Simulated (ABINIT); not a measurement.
The system is SiRu.

```xyz
2
Lattice="2.9161 0.0000 0.0000 0.0000 2.9161 0.0000 0.0000 0.0000 2.9161" Properties=species:S:1:pos:R:3 pbc="T T T"
Ru    0.0000    0.0000    0.0000
Si    1.4581    1.4581    1.4581
```

The cell comes from a database or a generator and needn't be the stable form of this composition.

* Program: ABINIT 10.8.3 (patched build)
* Task: single point
* Functional: PBE
* Potentials or basis: JTH PAW PBE v2.0
* Cutoff: 408 eV
* k mesh: 9 × 9 × 9
* Occupations: fermi-dirac, width 0.05 eV
* Spin: no spin polarisation

On this cell: pressure 5.8 GPa; largest force zero by symmetry; band gap on the k mesh none (metal or under the smearing width).

The same run follows on a disturbed copy (atoms moved at random, drawn with an rms of 0.05 Å):

```
Ru Si
1.0
     2.91612    0.00000    0.00000
     0.00000    2.91612    0.00000
     0.00000    0.00000    2.91612
Ru Si
1 1
Direct
  0.99324 0.98727 0.99249
  0.49619 0.51272 0.50974
```

Problem. What does the disturbed cell give?

Solution. The energy (extrapolated to zero smearing) moves by +10.2 meV/atom; pressure 6.5 GPa; largest force 0.453 eV/Å; band gap on the k mesh none (metal or under the smearing width).

Forces in eV/Å, atoms in the order of the input:
```
Ru   0.039  0.375  0.252
Si  -0.039 -0.375 -0.252
```

Stress tensor (GPa, compression positive):
```
6.57 0.17 0.13
0.17 6.38 1.00
0.13 1.00 6.48
```

Of two timed runs behind this (PBE single point; inputs of 2 atoms), the shorter needed 13 s of wall time and the longer 85 s, on one thread of Intel Xeon 6975P-C (Granite Rapids). Launch command: `abinit run.abi > log 2>&1`. The hosts were shared with other jobs.
